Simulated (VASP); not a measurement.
Runs of VASP 6.6.1 on MgAl2C2. It takes space group P-3m1 (No. 164, trigonal). Conventional cell: a = 3.377 Å, b = 3.377 Å, c = 5.817 Å, α = 90.00°, β = 90.00°, γ = 120.00°. Around Al (site symmetry 3m) lie 4 C at 2.06 to 2.08 Å. Mg (site symmetry -3m) has 6 C at 2.49 Å as nearest neighbours. Around C (site symmetry 3m) lie 4 Al at 2.06 to 2.08 Å. 

| level | potentials or basis | gap on the mesh (eV) | pressure (GPa) | largest force (eV/Å) |
| --- | --- | --- | --- | --- |
| SCAN | VASP PAW PBE potentials, release 64 (Al, Mg, C) | (b) | -0.9 | 3.11 |
| LDA | VASP PAW LDA potentials, release 64 (Al, Mg, C) | 1.62 | (a) | 3.01 |
| TB-mBJ | VASP PAW PBE potentials, release 64 (Al, Mg, C) | 2.42 | - | - |
| r2SCAN | VASP PAW PBE potentials, release 64 (Al, Mg, C) | 2.06 | -0.1 | 3.12 |
| PW91 | VASP PAW PBE potentials, release 64 (Al, Mg, C) | 1.69 | (c) | 3.09 |

Alike in all rows: task band structure; no spin polarisation; cell as given; k mesh 7 × 7 × 4; cutoff (eV) 520; smearing fermi-dirac 0.05 eV.

Task: Estimate the missing entries.

Result: (a) -3.7; (b) 1.99; (c) 2.8.

Caveats: the PAW data sets were made with another functional, which shifts forces and pressure a little (some runs); forces of over 1 eV/Å show positions far from the minimum, so gaps and moduli don't describe the material at rest (some runs).

A k mesh can miss the band edges.

Wall-clock times with 5 atoms in the input: LDA band structure, 52 s; PW91 band structure, 70 s; TB-mBJ band structure, 2.6 min; SCAN band structure, 4.2 min; r2SCAN band structure, 4.4 min. They ran on one MPI rank of Intel Xeon Platinum 8488C (Sapphire Rapids). Launch command: `mpirun -np 1 vasp_std > vasp.out`. Each time covers all that its run computed. The hosts were shared with other jobs, which can slow a run.
